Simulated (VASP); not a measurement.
# BeSe: single point with PBE

The system is BeSe.

```
Se Be
1.0
     0.00000    2.53500    2.53500
     2.53500    0.00000    2.53500
     2.53500    2.53500    0.00000
Se Be
1 1
Direct
  0.75000 0.75000 0.75000
  0.00000 0.00000 0.00000
```

* Program: VASP 6.6.1
* Task: single point
* Functional: PBE
* Potentials or basis: VASP PAW PBE potentials, release 64 (Se_GW, Be_GW)
* Cutoff: 550 eV
* k mesh: 9 × 9 × 9
* Occupations: gaussian, width 0.05 eV
* Spin: no spin polarisation

```json
{
 "Pressure": "5.6 GPa",
 "Band gap on the k mesh": "2.60 eV, indirect (least direct gap 4.67 eV)"
}
```

Levels at points of the mesh, in eV from the valence-band top:
```csv
k point,band 1,band 2,band 3,band 4,band 5,band 6,band 7,band 8
"(0.00, 0.00, 0.00)",-14.09,0.00,0.00,0.00,4.67,5.00,5.00,5.00
```

Wall time 8.6 s on 1 thread of AMD EPYC 9R45 (Zen 5), with other jobs on the host, peak memory 0.13 GiB.

Caveat: an odd mesh through Γ misses points on the zone boundary, where band edges often lie. A hybrid or GW would open this gap; PBE tends to underestimate it.
